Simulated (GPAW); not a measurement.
Crystal: Sn.

```xyz
2
Lattice="0.0000 3.2333 3.2333 3.2333 0.0000 3.2333 3.2333 3.2333 0.0000" Properties=species:S:1:pos:R:3 pbc="T T T"
Sn    4.8500    4.8500    4.8500
Sn    3.2333    3.2333    3.2333
```

This isn't the form of Sn at room conditions, which is tetragonal (white tin).

| Quantity | Value |
| --- | --- |
| Program | GPAW 26.7.0 |
| Task | relaxation of cell and atoms |
| Functional | revPBE |
| Potentials or basis | the program's PAW data sets (release 1.2.1) made for this functional |
| Cutoff | 600 eV |
| Basis | pw |
| k mesh | 6 × 6 × 6 |
| Occupations | fermi-dirac, width 0.05 eV |
| Spin | no spin polarisation |

At the start: pressure 4.6 GPa; volume 33.80 Å³/atom.

Q: Where does the relaxation end?

A: Over 4 steps the energy falls by 49.4 meV/atom and the volume is 37.55 Å³/atom (+11.1 %); space group Fd-3m (No. 227, to 0.05 Å).

Step by step:
| step | energy change (eV) | largest force (eV/Å) | pressure (GPa) | volume (Å³) |
| --- | --- | --- | --- | --- |
| 1 | 0.0000 | 0.0000 | 4.61 | 67.61 |
| 2 | -0.0362 | 0.0000 | 3.52 | 69.03 |
| 3 | -0.0979 | 0.0000 | 0.39 | 74.35 |
| 4 | -0.0989 | 0.0000 | 0.05 | 75.09 |

Final structure:
```cif
data_structure
_symmetry_space_group_name_H-M 'P 1'
_symmetry_Int_Tables_number 1
_cell_length_a 4.7355
_cell_length_b 4.7355
_cell_length_c 4.7355
_cell_angle_alpha 60.000
_cell_angle_beta 60.000
_cell_angle_gamma 60.000
_cell_volume 75.09
loop_
_atom_site_label
_atom_site_type_symbol
_atom_site_fract_x
_atom_site_fract_y
_atom_site_fract_z
_atom_site_occupancy
Sn1 Sn 0.75000 0.75000 0.75000 1
Sn2 Sn 0.50000 0.50000 0.50000 1
```

Caveat: the real-space grid changes only in steps as the cell moves.

The revPBE cell relaxation behind this (2 atoms in its input) took 37 s of wall time on one thread of Intel Xeon 6975P-C (Granite Rapids). The host was shared with other jobs, which can slow a run.
